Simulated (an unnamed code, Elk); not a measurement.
ThTe: computed DOS

```
Th Te
1.0
     3.82700    0.00000    0.00000
     0.00000    3.82700    0.00000
     0.00000    0.00000    3.82700
Th Te
1 1
Direct
  0.00000 0.00000 0.00000
  0.50000 0.50000 0.50000
```

The cell is COD entry 9008792, as deposited and not checked against the literature; nothing was relaxed.

Spin–orbit coupling is left out, though it moves levels of the heavy atoms by tenths of an eV or more.

Level of theory: DFT, PBE, all-electron APW+lo, Dirac cores, scalar-relativistic bands in Elk 11.2.3 with local patches.

Settings: a Γ-centred 9×9×9 k mesh, Fermi–Dirac smearing of 0.0816 eV, R·Kmax = 8 on the mean sphere radius, lmax = 10, no spin polarisation; local orbitals for empty d or f shells were added to the species files; the unnamed code's LAPW agrees with Elk's plain run of this crystal in finding no gap (where the two part, Elk's levels and gaps are left out).

States per eV and cell, averaged over 0.6 eV, from -12.5 to 6.4 eV, with energies (bin centres) from the Fermi level; empty bins are left out. The partial columns, the largest 3 alone, are parts inside the muffin-tin spheres by angular momentum, or the part between the spheres (interstitial), summed over atoms of an element.

| E (eV) | total | Th f | interstitial | Th d |
| --- | --- | --- | --- | --- |
| -12.3 | 0.93 | 0.00 | 0.21 | 0.01 |
| -11.7 | 2.31 | 0.01 | 0.49 | 0.04 |
| -11.1 | 0.08 | 0.00 | 0.01 | 0.00 |
| -6.5 | 0.07 | 0.00 | 0.04 | 0.00 |
| -5.9 | 0.49 | 0.00 | 0.24 | 0.03 |
| -5.3 | 1.77 | 0.02 | 0.82 | 0.15 |
| -4.8 | 1.81 | 0.03 | 0.82 | 0.15 |
| -4.2 | 1.39 | 0.04 | 0.59 | 0.12 |
| -3.6 | 1.42 | 0.05 | 0.58 | 0.13 |
| -3.0 | 1.76 | 0.07 | 0.66 | 0.17 |
| -2.4 | 1.60 | 0.10 | 0.55 | 0.15 |
| -1.9 | 0.20 | 0.01 | 0.08 | 0.05 |
| -1.3 | 0.78 | 0.03 | 0.36 | 0.30 |
| -0.7 | 1.68 | 0.11 | 0.74 | 0.65 |
| -0.1 | 1.13 | 0.21 | 0.45 | 0.33 |
| 0.5 | 2.19 | 0.98 | 0.66 | 0.37 |
| 1.0 | 6.40 | 3.88 | 1.41 | 0.76 |
| 1.6 | 7.78 | 5.90 | 1.06 | 0.52 |
| 2.2 | 8.88 | 7.21 | 0.74 | 0.60 |
| 2.8 | 4.18 | 2.16 | 0.71 | 0.94 |
| 3.3 | 1.58 | 0.42 | 0.37 | 0.56 |
| 3.9 | 1.36 | 0.34 | 0.28 | 0.47 |
| 4.5 | 1.88 | 0.33 | 0.36 | 0.80 |
| 5.1 | 2.19 | 0.26 | 0.43 | 0.99 |
| 5.7 | 1.69 | 0.13 | 0.38 | 0.73 |
| 6.2 | 2.63 | 0.25 | 0.76 | 0.80 |

(1) Where is the centre of the filled Th d states between -15 eV and the top of the filled states?

Results:

(1) -2.32 eV from the Fermi level.

Wall-clock times with 2 atoms in the input: unnamed code, 10 s on one thread (processor not recorded). Some hosts were shared, and the unnamed code was a development build.
